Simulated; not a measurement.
**InRh, one cell by several methods**

```
CELL_PARAMETERS angstrom
3.19600 0.00000 0.00000
0.00000 3.19600 0.00000
0.00000 0.00000 3.19600
ATOMIC_POSITIONS crystal
In 0.50000 0.50000 0.50000
Rh 0.00000 0.00000 0.00000
```

Atom numbers follow the list: In1, Rh2.

The cell comes from COD entry 1539275, which wasn't checked; take it as a given geometry.

No spin–orbit coupling, which matters for the heavy atoms here.

Methods: DFT, PBE, PAW with the program's default frozen-core files, scalar-relativistic; DFT, PBE, all-electron PAW with datasets made for the crystal, scalar-relativistic; DFT, PBE, all-electron LAPW, scalar-relativistic.

For PAW: a Γ-centred 10×10×10 k mesh, Fermi–Dirac smearing of 0.03 eV, cutoff 420 eV, no spin polarisation. The crystal-made all-electron datasets (AE datasets) take a cutoff of 260 eV at this cell. LAPW targets a basis error of 1 meV/atom. The runs share mesh, smearing and spin set-up. Plane-wave (PAW) pressures include the program's estimate of the Pulay term.

Stress and pressure are positive in compression.

Levels count from the Fermi level.

```tsv
quantity	PAW	AE datasets	LAPW
pressure (GPa)	6.41	6.40	6.40
highest filled level at M (eV)	-0.560	-0.560	-0.560
lowest empty level at M (eV)	2.895	2.895	2.895
highest filled level at Γ (eV)	-1.272	-1.272	-1.271
lowest empty level at Γ (eV)	4.563	4.560	4.560
```

Time and hardware: 3 timed runs behind this (inputs of 2 atoms) needed 29 to 44 s of wall time each, on one thread (processor not recorded). The program was a development build.
